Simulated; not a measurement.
## NbRh: equation of state with PBE

The system is NbRh.

```
Rh Nb
1.0
     2.84200    0.00000    0.00000
     0.00000    2.84200    0.00000
     0.00000    0.00000    3.80900
Rh Nb
1 1
Direct
  0.50000 0.50000 0.50000
  0.00000 0.00000 0.00000
```

```
Program             : unnamed code
Task                : equation of state
Functional          : PBE
Potentials or basis : built-in PAW
Cutoff              : 420 eV
Density cutoff      : 1680 eV
k mesh              : 9 × 9 × 7
Occupations         : fermi-dirac, width 0.05 eV
Spin                : no spin polarisation
```

The equilibrium volume is 15.86 Å³/atom and the bulk modulus at fixed shape and positions is 221 GPa. The pressure derivative of the bulk modulus is 4.4.

Energy against volume, from the lowest point:
```
volume (Å³/atom)  energy (meV/atom)
          14.460             100.23
          14.767              58.48
          15.075              28.72
          15.383               9.76
          15.690               0.52
          15.998               0.00
          16.306               7.34
```

All runs of the series together: 14 s on 2 threads of Intel(R) Xeon(R) Processor @ 2.70GHz (shared host).

Caveat: the cell was scaled at fixed shape and fractional positions, which overstates the stiffness of a crystal with free parameters, most of all of layers and chains.
